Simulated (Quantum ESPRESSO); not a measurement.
# HfN (Fm-3m) in Quantum ESPRESSO: a series of runs, part 3 of 3

Quantum ESPRESSO 7.5. Earlier steps stand in the parts before.

**5. Phonons, PW91**

The input, pw.in:

```
&CONTROL
  calculation = 'scf'
  prefix = 'pwscf'
  outdir = './tmp'
  pseudo_dir = './pseudo'
  tprnfor = .true.
  tstress = .true.
  disk_io = 'low'
/
&SYSTEM
  ibrav = 0
  nat = 2
  ntyp = 2
  ecutwfc = 45
  ecutrho = 360
  nbnd = 15
  input_dft = 'pw91'
  occupations = 'smearing'
  smearing = 'mv'
  degauss = 0.01469973
/
&ELECTRONS
  conv_thr = 4d-10
  electron_maxstep = 120
  mixing_beta = 0.5
/
ATOMIC_SPECIES
Hf   178.4900 hf_pbe_v1.uspp.F.UPF
N     14.0070 n_pbe_v1.2.uspp.F.UPF
CELL_PARAMETERS angstrom
   0.0000000000    2.2560000000    2.2560000000
   2.2560000000    0.0000000000    2.2560000000
   2.2560000000    2.2560000000    0.0000000000
ATOMIC_POSITIONS crystal
Hf     0.0000000000    0.0000000000    0.0000000000
N      0.5000000000    0.5000000000    0.5000000000
K_POINTS automatic
8 8 8 0 0 0
```

The input, relax.in:

```
&CONTROL
  calculation = 'vc-relax'
  prefix = 'pwscf'
  outdir = './tmp'
  pseudo_dir = './pseudo'
  tprnfor = .true.
  tstress = .true.
  disk_io = 'low'
  nstep = 40
  forc_conv_thr = 0.0001
  etot_conv_thr = 1d-06
/
&SYSTEM
  ibrav = 0
  nat = 2
  ntyp = 2
  ecutwfc = 45
  ecutrho = 360
  nbnd = 15
  input_dft = 'pw91'
  occupations = 'smearing'
  smearing = 'mv'
  degauss = 0.01469973
/
&ELECTRONS
  conv_thr = 4d-10
  electron_maxstep = 120
  mixing_beta = 0.5
/
&IONS
  ion_dynamics = 'bfgs'
/
&CELL
  cell_dynamics = 'bfgs'
  press = 0
  press_conv_thr = 0.2
/
ATOMIC_SPECIES
Hf   178.4900 hf_pbe_v1.uspp.F.UPF
N     14.0070 n_pbe_v1.2.uspp.F.UPF
CELL_PARAMETERS angstrom
   0.0000000000    2.2560000000    2.2560000000
   2.2560000000    0.0000000000    2.2560000000
   2.2560000000    2.2560000000    0.0000000000
ATOMIC_POSITIONS crystal
Hf     0.0000000000    0.0000000000    0.0000000000
N      0.5000000000    0.5000000000    0.5000000000
K_POINTS automatic
8 8 8 0 0 0
```

The input, scf2.in:

```
&CONTROL
  calculation = 'scf'
  prefix = 'pwscf'
  outdir = './tmp'
  pseudo_dir = './pseudo'
  tprnfor = .true.
  tstress = .true.
  disk_io = 'low'
/
&SYSTEM
  ibrav = 0
  nat = 2
  ntyp = 2
  ecutwfc = 45
  ecutrho = 360
  nbnd = 15
  input_dft = 'pw91'
  occupations = 'smearing'
  smearing = 'mv'
  degauss = 0.01469973
/
&ELECTRONS
  conv_thr = 1d-13
  electron_maxstep = 120
  mixing_beta = 0.5
  startingpot = 'file'
  startingwfc = 'file'
/
ATOMIC_SPECIES
Hf   178.4900 hf_pbe_v1.uspp.F.UPF
N     14.0070 n_pbe_v1.2.uspp.F.UPF
CELL_PARAMETERS angstrom
   0.0000000000    2.2713233970    2.2713233970
   2.2713233970    0.0000000000    2.2713233970
   2.2713233970    2.2713233970    0.0000000000
ATOMIC_POSITIONS crystal
Hf     0.0000000000    0.0000000000    0.0000000000
N      0.5000000000    0.5000000000    0.5000000000
K_POINTS automatic
8 8 8 0 0 0
```

The input, ph.in:

```
phonons of HfN
&INPUTPH
  prefix = 'pwscf'
  outdir = './tmp'
  tr2_ph = 1d-18
  fildyn = 'dyn'
  niter_ph = 90
  alpha_mix(1) = 0.4
/
0.0000000000 0.0000000000 0.0000000000
```

The input, dynmat.in:

```
&INPUT
  fildyn = 'dyn'
  asr = 'crystal'
  filout = 'dynmat.disp'
  fileig = 'dynmat.eig'
/
```

Potentials or basis: GBRV 1.5 PBE.

Started as:

```bash
$ OMP_NUM_THREADS=1 pw.x -in pw.in > pw.out
$ OMP_NUM_THREADS=1 pw.x -in relax.in > relax.out
$ OMP_NUM_THREADS=1 pw.x -in scf2.in > scf2.out
$ OMP_NUM_THREADS=1 ph.x -in ph.in > ph.out
$ OMP_NUM_THREADS=1 dynmat.x -in dynmat.in > dynmat.out
```

pw.out:

```text
This program is part of the open-source Quantum ESPRESSO suite
     for quantum simulation of materials; please cite
         "P. Giannozzi et al., J. Phys.:Condens. Matter 21 395502 (2009);
         "P. Giannozzi et al., J. Phys.:Condens. Matter 29 465901 (2017);
         "P. Giannozzi et al., J. Chem. Phys. 152 154105 (2020);
     in publications or presentations arising from this work. More details at

     IMPORTANT: XC functional enforced from input :
     Exchange-correlation= PW91
                           (   1   4   2   2   0   0   0)
     Any further DFT definition will be discarded
     Please, verify this is what you really want

     Message from routine setup:
     using ibrav=0 with symmetry is DISCOURAGED, use correct ibrav instead

     G-vector sticks info
     --------------------
     sticks:   dense  smooth     PW     G-vecs:    dense   smooth      PW
     Sum         913     451    151                17933     6303    1211

     Using Slab Decomposition

     bravais-lattice index     =            0
     lattice parameter (alat)  =       6.0291  a.u.
     unit-cell volume          =     154.9687 (a.u.)^3
     number of atoms/cell      =            2
     number of atomic types    =            2
     number of electrons       =        17.00
     number of Kohn-Sham states=           15
     kinetic-energy cutoff     =      45.0000  Ry
     charge density cutoff     =     360.0000  Ry
     scf convergence threshold =      4.0E-10
     mixing beta               =       0.5000
     number of iterations used =            8  plain     mixing
     Exchange-correlation= PW91
[... 187 lines left out ...]
     End of self-consistent calculation

          k = 0.0000 0.0000 0.0000 (   749 PWs)   bands (ev):

   -43.7696 -12.1838 -12.1838 -12.1838   1.4328  15.8959  15.8959  15.8959
    18.5715  18.5715  18.5715  20.8167  20.8960  20.8960  28.4971
[... 93 lines left out ...]
   -43.6884 -12.8532 -12.7233 -12.4188   3.0833  12.5803  13.4072  13.9510
    18.0782  22.8106  23.3850  24.9864  25.5985  27.9513  30.0103

          k =-0.7071 0.0000 0.0000 (   790 PWs)   bands (ev):

   -43.6867 -12.9895 -12.4974 -12.4974   2.5045  13.5264  15.1140  15.2331
    15.2331  23.0321  24.4593  24.4593  24.5791  26.9780  28.0426

          k = 0.3536 0.1768 0.0000 (   800 PWs)   bands (ev):
[... 26 lines left out ...]
   -43.6926 -12.8521 -12.6898 -12.3978   3.3690  11.8296  13.3385  13.4550
    20.2620  20.6201  23.4864  24.2332  26.6152  29.5492  30.0346

          k =-0.7071 0.1768-0.0000 (   778 PWs)   bands (ev):

   -43.6867 -12.9196 -12.5717 -12.5168   2.8024  13.4576  13.8661  13.9309
    17.2764  22.9193  23.8912  24.4675  25.3115  27.4731  29.2364

          k =-0.7071 0.3536 0.0000 (   772 PWs)   bands (ev):

   -43.6866 -12.7479 -12.7479 -12.5359   3.1344  12.7446  13.4592  13.4592
    20.0556  20.0556  24.4756  24.5038  25.1217  29.4425  31.4923

     the Fermi energy is    18.9383 ev

!    total energy              =    -179.69207943 Ry
     estimated scf accuracy    <          7.0E-12 Ry
     smearing contrib. (-TS)   =      -0.00024666 Ry
     internal energy E=F+TS    =    -179.69183277 Ry

     The total energy is F=E-TS. E is the sum of the following terms:
     one-electron contribution =      -5.03204308 Ry
     hartree contribution      =      13.25262968 Ry
     xc contribution           =     -81.70054398 Ry
     ewald contribution        =    -106.21187538 Ry

     convergence has been achieved in  10 iterations

     negative rho (up, down):  1.134E-01 0.000E+00

     Forces acting on atoms (cartesian axes, Ry/au):

     atom    1 type  1   force =     0.00000000    0.00000000    0.00000000
     atom    2 type  2   force =     0.00000000    0.00000000    0.00000000

     Total force =     0.000000     Total SCF correction =     0.000000

     Computing stress (Cartesian axis) and pressure

     negative rho (up, down):  1.134E-01 0.000E+00
          total   stress  (Ry/bohr**3)                   (kbar)     P=       57.50
   0.00039090   0.00000000   0.00000000           57.50        0.00        0.00
   0.00000000   0.00039090  -0.00000000            0.00       57.50       -0.00
  -0.00000000  -0.00000000   0.00039090           -0.00       -0.00       57.50

=------------------------------------------------------------------------------=
   JOB DONE.
=------------------------------------------------------------------------------=
```

scf2.out:

```text
This program is part of the open-source Quantum ESPRESSO suite
     for quantum simulation of materials; please cite
         "P. Giannozzi et al., J. Phys.:Condens. Matter 21 395502 (2009);
         "P. Giannozzi et al., J. Phys.:Condens. Matter 29 465901 (2017);
         "P. Giannozzi et al., J. Chem. Phys. 152 154105 (2020);
[... 335 lines left out ...]
   0.00000000   0.00000198   0.00000000            0.00        0.29        0.00
   0.00000000   0.00000000   0.00000198            0.00        0.00        0.29

=------------------------------------------------------------------------------=
   JOB DONE.
=------------------------------------------------------------------------------=
```

Wall time 72 s (1 thread of Intel Xeon 6975P-C (Granite Rapids), shared host); peak memory 0.18 GiB.

What came out:

- Free energy: -2444.8444 eV
- Relaxed volume: 11.72 Å³/atom
- Relaxed cell: a = 3.212 Å, b = 3.212 Å, c = 3.212 Å, α = 60.00°, β = 60.00°, γ = 60.00°
- Space group after relaxing (to 0.05 Å): Fm-3m (No. 225)
- Pressure after relaxing: 0.0 GPa
- Band gap on the k mesh: none (metal or under the smearing width)
- Highest phonon frequency at Γ: 487 cm⁻¹
- Most unstable mode: 26i cm⁻¹

Step by step:
```csv
step,energy change (eV),largest force (eV/Å),pressure (GPa),volume (Å³)
1,0.0000,0.0000,5.75,22.96
2,-0.0068,0.0000,-2.36,23.64
3,-0.0083,0.0000,-0.08,23.44
4,-0.0083,0.0000,0.00,23.44
```

Final structure:
```cif
data_structure
_symmetry_space_group_name_H-M 'P 1'
_symmetry_Int_Tables_number 1
_cell_length_a 3.2121
_cell_length_b 3.2121
_cell_length_c 3.2121
_cell_angle_alpha 60.000
_cell_angle_beta 60.000
_cell_angle_gamma 60.000
_cell_volume 23.44
loop_
_atom_site_label
_atom_site_type_symbol
_atom_site_fract_x
_atom_site_fract_y
_atom_site_fract_z
_atom_site_occupancy
Hf1 Hf 0.00000 0.00000 0.00000 1
N1 N 0.50000 0.50000 0.50000 1
```

Phonon frequencies in cm⁻¹ (negative: imaginary):
```tsv
q point	frequencies
(0.000, 0.000, 0.000)	-26 -26 -26 487 487 487
```

Optical modes at Γ, degenerate ones joined:
| cm⁻¹ | components | symmetry | active in |
| --- | --- | --- | --- |
| 484 | 3 | T1u | IR |

Caveat: the mesh is thin for the phonons of a metal; the potentials were made for another functional, which shifts forces and pressure; before the sum rule the acoustic modes lie tens of cm⁻¹ from zero, a sign that the density grid also shifts the optical modes. The run has no spin-orbit coupling, so splittings on Hf are missing.

**6. Phonons, vdW-DF-cx**

Edit pw.in of step 5 so:

```diff
@@ -16,3 +16,3 @@
   nbnd = 15
-  input_dft = 'pw91'
+  input_dft = 'vdw-df-cx'
   occupations = 'smearing'
```

Edit relax.in of step 5 so:

```diff
@@ -19,3 +19,3 @@
   nbnd = 15
-  input_dft = 'pw91'
+  input_dft = 'vdw-df-cx'
   occupations = 'smearing'
```

Edit scf2.in of step 5 so:

```diff
@@ -16,3 +16,3 @@
   nbnd = 15
-  input_dft = 'pw91'
+  input_dft = 'vdw-df-cx'
   occupations = 'smearing'
@@ -32,5 +32,5 @@
 CELL_PARAMETERS angstrom
-   0.0000000000    2.2713233970    2.2713233970
-   2.2713233970    0.0000000000    2.2713233970
-   2.2713233970    2.2713233970    0.0000000000
+   0.0000000000    2.2495262052    2.2495262052
+   2.2495262052    0.0000000000    2.2495262052
+   2.2495262052    2.2495262052    0.0000000000
 ATOMIC_POSITIONS crystal
```

ph.in is that of step 5.

dynmat.in is that of step 5.

Potentials or basis: GBRV 1.5 PBE.

Started as:

```bash
$ OMP_NUM_THREADS=1 pw.x -in pw.in > pw.out
$ OMP_NUM_THREADS=1 pw.x -in relax.in > relax.out
$ OMP_NUM_THREADS=1 pw.x -in scf2.in > scf2.out
$ OMP_NUM_THREADS=1 ph.x -in ph.in > ph.out
$ OMP_NUM_THREADS=1 dynmat.x -in dynmat.in > dynmat.out
```

pw.out:

```text
This program is part of the open-source Quantum ESPRESSO suite
     for quantum simulation of materials; please cite
         "P. Giannozzi et al., J. Phys.:Condens. Matter 21 395502 (2009);
         "P. Giannozzi et al., J. Phys.:Condens. Matter 29 465901 (2017);
         "P. Giannozzi et al., J. Chem. Phys. 152 154105 (2020);
     in publications or presentations arising from this work. More details at

     IMPORTANT: XC functional enforced from input :
     Exchange-correlation= VDW-DF-CX
                           (   1   4  27   0   1   0   0)
     Any further DFT definition will be discarded
     Please, verify this is what you really want

     Message from routine setup:
     using ibrav=0 with symmetry is DISCOURAGED, use correct ibrav instead

     G-vector sticks info
     --------------------
     sticks:   dense  smooth     PW     G-vecs:    dense   smooth      PW
     Sum         913     451    151                17933     6303    1211

     Using Slab Decomposition

     bravais-lattice index     =            0
     lattice parameter (alat)  =       6.0291  a.u.
     unit-cell volume          =     154.9687 (a.u.)^3
     number of atoms/cell      =            2
     number of atomic types    =            2
     number of electrons       =        17.00
     number of Kohn-Sham states=           15
     kinetic-energy cutoff     =      45.0000  Ry
     charge density cutoff     =     360.0000  Ry
     scf convergence threshold =      4.0E-10
     mixing beta               =       0.5000
     number of iterations used =            8  plain     mixing
     Exchange-correlation= VDW-DF-CX
                           (   1   4  27   0   1   0   0)

     celldm(1)=   6.029107  celldm(2)=   0.000000  celldm(3)=   0.000000
     celldm(4)=   0.000000  celldm(5)=   0.000000  celldm(6)=   0.000000

[... 8 lines left out ...]
               b(3) = (  0.707107  0.707107 -0.707107 )

     PseudoPot. # 1 for Hf read from file:
     hf_pbe_v1.uspp.F.UPF
     Pseudo is Ultrasoft + core correction, Zval = 12.0
     Generated by new atomic code, or converted to UPF format
     Using radial grid of  921 points,  8 beta functions with:
                l(1) =   0
                l(2) =   0
                l(3) =   0
[... 92 lines left out ...]
     %                                                                      %
     %  vdW-DF NEWS:                                                        %
     %                                                                      %
     %  * vdW-DF3 is now available. DOI: 10.1021/acs.jctc.0c00471           %
     %    use with input_dft = 'vdW-DF3-opt1' or 'vdW-DF3-opt2'             %
     %                                                                      %
     %  * Unscreened and range-separated hybrid vdW-DF-cx functionals       %
     %    DOI: 10.1063/1.4986522 and 10.1088/1361-648X/ac2ad2               %
     %    use with input_dft = 'vdW-DF-cx0'    and 'vdW-DF-ahcx'            %
     %  * Unscreened and range-separated hybrid vdW-DF2-b86r functionals    %
     %    DOI: 10.1063/1.4986522 and DOI: 10.1103/PhysRevX.12.041003        %
     %    use with input_dft = 'vdW-DF2-br0' and 'vdW-DF2-ahbr'             %
     %                                                                      %
     %%%%%%%%%%%%%%%%%%%%%%%%%%%%%%%%%%%%%%%%%%%%%%%%%%%%%%%%%%%%%%%%%%%%%%%%

     Starting wfcs are   17 randomized atomic wfcs

     Self-consistent Calculation

     iteration #  1     ecut=    45.00 Ry     beta= 0.50
     Davidson diagonalization with overlap
     ethr =  1.00E-02,  avg # of iterations =  2.8

     negative rho (up, down):  1.139E-01 0.000E+00
[... 76 lines left out ...]
     iteration # 10     ecut=    45.00 Ry     beta= 0.50
     Davidson diagonalization with overlap
     ethr =  1.95E-11,  avg # of iterations =  2.2

     negative rho (up, down):  1.168E-01 0.000E+00

     End of self-consistent calculation

          k = 0.0000 0.0000 0.0000 (   749 PWs)   bands (ev):

   -43.9079 -12.3898 -12.3898 -12.3898   1.3274  15.7997  15.7997  15.7997
    18.3983  18.3983  18.3983  20.6841  20.7367  20.7367  28.3203
[... 93 lines left out ...]
   -43.8263 -13.0577 -12.9274 -12.6245   2.9866  12.4459  13.2735  13.8353
    17.9219  22.6597  23.2138  24.8425  25.4543  27.8179  29.8535

          k =-0.7071 0.0000 0.0000 (   790 PWs)   bands (ev):

   -43.8246 -13.1938 -12.7028 -12.7028   2.4068  13.3959  14.9337  15.1270
    15.1270  22.8745  24.2878  24.2878  24.4424  26.8313  27.9055

          k = 0.3536 0.1768 0.0000 (   800 PWs)   bands (ev):
[... 26 lines left out ...]
   -43.8305 -13.0558 -12.8947 -12.6035   3.2728  11.6974  13.2177  13.3186
    20.1110  20.4647  23.3213  24.0867  26.4736  29.4232  29.8775

          k =-0.7071 0.1768-0.0000 (   778 PWs)   bands (ev):

   -43.8245 -13.1239 -12.7768 -12.7218   2.7052  13.3253  13.7522  13.7894
    17.1318  22.7608  23.7412  24.2961  25.1685  27.3358  29.0873

          k =-0.7071 0.3536 0.0000 (   772 PWs)   bands (ev):

   -43.8245 -12.9526 -12.9526 -12.7406   3.0379  12.6262  13.3226  13.3226
    19.9061  19.9061  24.3041  24.3601  24.9709  29.3200  31.3383

     the Fermi energy is    18.7799 ev

!    total energy              =    -178.28117571 Ry
     estimated scf accuracy    <          1.9E-11 Ry
     smearing contrib. (-TS)   =      -0.00028572 Ry
     internal energy E=F+TS    =    -178.28089000 Ry

     The total energy is F=E-TS. E is the sum of the following terms:
     one-electron contribution =      -5.02420833 Ry
     hartree contribution      =      13.21443768 Ry
     xc contribution           =     -80.25924396 Ry
     ewald contribution        =    -106.21187538 Ry

     convergence has been achieved in  10 iterations

     negative rho (up, down):  1.168E-01 0.000E+00

     Forces acting on atoms (cartesian axes, Ry/au):

     atom    1 type  1   force =     0.00000000   -0.00000000   -0.00000000
     atom    2 type  2   force =    -0.00000000    0.00000000   -0.00000000

     Total force =     0.000000     Total SCF correction =     0.000000

     Computing stress (Cartesian axis) and pressure

     negative rho (up, down):  1.168E-01 0.000E+00
          total   stress  (Ry/bohr**3)                   (kbar)     P=      -24.57
  -0.00016705  -0.00000000   0.00000000          -24.57       -0.00        0.00
   0.00000000  -0.00016705   0.00000000            0.00      -24.57        0.00
   0.00000000   0.00000000  -0.00016705            0.00        0.00      -24.57

=------------------------------------------------------------------------------=
   JOB DONE.
=------------------------------------------------------------------------------=
```

relax.out:

```text
This program is part of the open-source Quantum ESPRESSO suite
     for quantum simulation of materials; please cite
         "P. Giannozzi et al., J. Phys.:Condens. Matter 21 395502 (2009);
         "P. Giannozzi et al., J. Phys.:Condens. Matter 29 465901 (2017);
         "P. Giannozzi et al., J. Chem. Phys. 152 154105 (2020);
[... 1652 lines left out ...]
   0.00000000  -0.00000063   0.00000000            0.00       -0.09        0.00
   0.00000000   0.00000000  -0.00000063            0.00        0.00       -0.09

=------------------------------------------------------------------------------=
   JOB DONE.
=------------------------------------------------------------------------------=
```

Run time: 5.5 min. Hardware: 1 thread of Intel Xeon 6975P-C (Granite Rapids), shared host; peak memory 0.18 GiB.

What came out:

```
Free energy                            : -2425.6399 eV
Relaxed volume                         : 11.38 Å³/atom
Relaxed cell                           : a = 3.181 Å, b = 3.181 Å, c = 3.181 Å, α = 60.00°, β = 60.00°, γ = 60.00°
Space group after relaxing (to 0.05 Å) : Fm-3m (No. 225)
Pressure after relaxing                : 0.0 GPa
Band gap on the k mesh                 : none (metal or under the smearing width)
Highest phonon frequency at Γ          : 513 cm⁻¹
```

The path:
```csv
step,energy change (eV),largest force (eV/Å),pressure (GPa),volume (Å³)
1,0.0000,0.0000,-2.46,22.96
2,-0.0012,0.0000,1.16,22.68
3,-0.0015,0.0000,-0.02,22.77
4,-0.0015,0.0000,0.01,22.77
```

Final structure:
```yaml
crystal:
  lattice:
    - [0.00000, 2.24953, 2.24953]
    - [2.24953, 0.00000, 2.24953]
    - [2.24953, 2.24953, 0.00000]
  atoms:
    - { symbol: Hf, position: [0.00000, 0.00000, 0.00000] }
    - { symbol: N, position: [0.50000, 0.50000, 0.50000] }
```

Phonon frequencies in cm⁻¹ (negative: imaginary):
```tsv
q point	frequencies
(0.000, 0.000, 0.000)	14 14 14 513 513 513
```

Optical modes at Γ, degenerate ones joined:
| cm⁻¹ | components | symmetry | active in |
| --- | --- | --- | --- |
| 514 | 3 | T1u | IR |

Caveat: the mesh is thin for the phonons of a metal; the potentials were made for another functional, which shifts forces and pressure. Spin-orbit coupling is left out, which matters for the levels of Hf.

**7. The runs side by side**

| level | potentials or basis | gap on the mesh (eV) | pressure (GPa) |
| --- | --- | --- | --- |
| PBEsol | GBRV 1.5 PBEsol | none | 0.0 |
| AM05 | GBRV 1.5 PBE | none | 0.0 |
| revPBE | GBRV 1.5 PBE | none | 0.0 |
| PW91 | GBRV 1.5 PBE | none | 0.0 |
| vdW-DF-cx | GBRV 1.5 PBE | none | 0.0 |

Alike in all rows: task phonons; no spin polarisation; cell relaxed; k mesh 8 × 8 × 8; cutoff (eV) 612; smearing cold 0.2 eV.

Caveats: the mesh is thin for the phonons of a metal; the potentials were made for another functional, which shifts forces and pressure (some runs); before the sum rule the acoustic modes lie tens of cm⁻¹ from zero, a sign that the density grid also shifts the optical modes (some runs).

Total energies depend on the potentials used, so only differences within one code and one set of settings carry meaning.
